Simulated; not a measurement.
## InSe: the effect of functional

The system is InSe.

```xyz
4
Lattice="5.8650 -2.0683 0.0000 5.8650 2.0683 0.0000 -1.7346 0.0000 4.8029" Properties=species:S:1:pos:R:3 pbc="T T T"
In   10.3373    0.0000    0.2250
In   -0.3420    0.0000    4.5780
Se    6.5923    0.0000    3.2130
Se    3.4031    0.0000    1.5900
```

The cell comes from a database or a generator and needn't be the stable form of this composition.

The cell isn't the ideal one: volume scaled by 1.02.

Alike in all runs:

```yaml
Program: an electronic-structure code
Task: single point
Potentials_or_basis: all-electron LAPW, scalar-relativistic
Cutoff: 236 eV (chosen from the basis error)
Basis_error_allowed: 0.002 eV/atom
k_mesh: 7 × 7 × 6
Occupations: fermi-dirac, width 0.05 eV
Spin: no spin polarisation
```

Question: One run gave: gap on the mesh 0.96 eV; pressure -3.6 GPa; largest force 0.23 eV/Å. Which functional did it use?
A. LDA
B. PBEsol
C. r2SCAN

Answer: A.

| functional | gap on the mesh (eV) | pressure (GPa) | largest force (eV/Å) |
| --- | --- | --- | --- |
| LDA | 0.96 | -3.6 | 0.23 |
| PBEsol | 1.04 | -2.0 | 0.11 |
| r2SCAN | 1.47 | -1.1 | 0.15 |

Caveats: spin-orbit coupling is left out, which moves the levels of the heavy elements; an odd mesh through Γ misses points on the zone boundary, where band edges often lie.

Wall times with 4 atoms in the input: LDA single point, 60 s; PBEsol single point, 64 s; r2SCAN single point, 68 s. They ran on 2 threads of Arm Neoverse V1. Launch command: `dft run input.yaml --threads 2 --pin off --max-ram 6144MiB --backend cpu --events-out ev --progress --plain --runs-dir out`. This isn't a like-for-like benchmark. The hosts were shared, and the program was a development build.
